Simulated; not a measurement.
Predict the output of the script below (unnamed code through its Python package).

`zrw2_pdos.py`
```python
# -*- coding: utf-8 -*-
from collections import Counter
import json

import dft as az
from ase import Atoms
import numpy as np


def main():
    atoms = Atoms(
        ["Zr", "W", "W"],
        scaled_positions=[
            (0.0, 0.0, 0.0),
            (0.325091, 0.325091, 0.674909),
            (0.674909, 0.674909, 0.325091),
        ],
        cell=[
            (0.0, 2.370206, 6.972992),
            (1.623545, 0.0, 6.972992),
            (1.623545, 2.370206, 0.0),
        ],
        pbc=True,
    )
    cell = az.Crystal.from_ase(atoms)

    base = (
        cell.calculation()
        .functional(az.Functional.LDA)
        .basis(320, xc_grid=3)
        .accuracy("low")
        .kpoints(7, 7, 7)
        .occupations("gaussian", width=0.2)
        .mixing("anderson")
        .scf(extra_bands=12)
        .density_of_states(projected=True, energy_step=0.05)
    )
    result = base.run(events_out="events.ndjson")
    report = result.report
    with open("events.ndjson") as stream:
        kinds = Counter(json.loads(line)["event"] for line in stream)
    print("events:", {kind: kinds[kind] for kind in ("scf_iter", "scf_done", "notice", "finished")})

    dos = result.density_of_states()
    energy = np.asarray(dos.energies_ev) - dos.fermi_ev
    curves = {}
    for site in result.projected_density_of_states().sites:
        for shell in site.shells:
            weight = sum(np.sum(curve.g_bin_mean_per_ev, axis=0) for curve in shell.curves)
            name = f"{site.species} {shell.label}"
            curves[name] = curves.get(name, 0) + weight

    print("E-EF   " + " ".join(f"{name:>8s}" for name in curves))
    for e in np.arange(-10, 6 + 0.1, 0.5):
        print(f"{e:5.1f}  " + " ".join(f"{np.interp(e, energy, g):8.3f}" for g in curves.values()))


if __name__ == "__main__":
    main()
```

```console
$ python zrw2_pdos.py
DeckWarning: basis.ecutwfc = 320 eV is below the records' recommended 420 eV, and the density's cutoff is lower with it unless basis.ecutrho_ratio is high enough to keep the records' density cutoff: compare with a run at a higher cutoff
events: {'scf_iter': 7, 'scf_done': 1, 'notice': 2, 'finished': 1}
E-EF      Zr 4S    Zr 5S    Zr 4P    Zr 4D     W 5S     W 6S     W 5P     W 5D
-10.0     0.000    0.000    0.000    0.000    0.000    0.000    0.000    0.000
 -9.5     0.000    0.000    0.000    0.000    0.000    0.000    0.000    0.000
 -9.0     0.000    0.000    0.000    0.000    0.000    0.000    0.000    0.000
 -8.5     0.000    0.000    0.000    0.000    0.000    0.000    0.000    0.000
 -8.0     0.000    0.000    0.000    0.000    0.000    0.000    0.000    0.000
 -7.5     0.002    0.014    0.001    0.002    0.005    0.087    0.001    0.002
 -7.0     0.003    0.021    0.003    0.005    0.010    0.210    0.004    0.007
 -6.5     0.002    0.021    0.003    0.008    0.008    0.208    0.005    0.016
 -6.0     0.002    0.022    0.003    0.014    0.008    0.234    0.007    0.034
 -5.5     0.004    0.045    0.004    0.027    0.009    0.310    0.010    0.110
 -5.0     0.005    0.067    0.005    0.057    0.011    0.402    0.014    0.339
 -4.5     0.007    0.091    0.009    0.147    0.014    0.502    0.019    1.017
 -4.0     0.009    0.115    0.015    0.219    0.010    0.402    0.022    1.928
 -3.5     0.014    0.127    0.009    0.154    0.002    0.078    0.013    1.174
 -3.0     0.025    0.309    0.015    0.350    0.001    0.088    0.019    1.476
 -2.5     0.003    0.068    0.013    0.426    0.001    0.045    0.018    1.836
 -2.0     0.002    0.058    0.019    1.099    0.000    0.067    0.041    3.977
 -1.5     0.002    0.080    0.030    1.034    0.000    0.119    0.028    2.579
 -1.0     0.004    0.144    0.046    1.688    0.002    0.262    0.039    3.797
 -0.5     0.002    0.051    0.020    1.446    0.003    0.194    0.024    1.888
  0.0     0.002    0.258    0.043    1.530    0.003    0.165    0.018    1.684
  0.5     0.001    0.061    0.011    0.370    0.001    0.051    0.006    0.646
  1.0     0.001    0.047    0.009    0.449    0.001    0.062    0.006    1.160
  1.5     0.001    0.021    0.006    0.519    0.000    0.028    0.005    1.355
  2.0     0.002    0.035    0.008    0.641    0.001    0.038    0.006    2.301
  2.5     0.003    0.025    0.008    0.815    0.001    0.042    0.003    2.892
  3.0     0.001    0.026    0.006    0.685    0.001    0.055    0.003    2.334
  3.5     0.001    0.044    0.007    1.149    0.002    0.115    0.003    2.666
  4.0     0.001    0.068    0.004    1.686    0.002    0.098    0.002    1.531
  4.5     0.001    0.077    0.003    1.448    0.005    0.186    0.002    1.164
  5.0     0.002    0.074    0.003    2.059    0.008    0.270    0.002    1.252
  5.5     0.003    0.048    0.001    0.792    0.007    0.196    0.001    0.517
  6.0     0.006    0.074    0.001    0.586    0.012    0.340    0.001    0.317
```
(Warnings from the package without file and line.)

These settings explore the input space; cutoff and mesh may be short of convergence. The cutoff lies under the one recommended for these potentials. The mesh is modest for a metal, so energies can be off by several to tens of meV an atom and pressures by half a GPa or more; differences at equal mesh fare better. Spin-orbit coupling, which matters for elements this heavy, is left out. This cell is a computed structure, which may not be the phase found in nature. Curves are summed over the cell's atoms. Only shells that the potentials hold have channels, so projections don't add up to the total, least of all where a shell is missing (p of most metals); heights and places of peaks move with the mesh. The density of states is complete only as far up as bands were computed. Finished in 4.3 s on 1 thread of Arm Neoverse V2, on a shared host, peak memory 0.41 GiB.
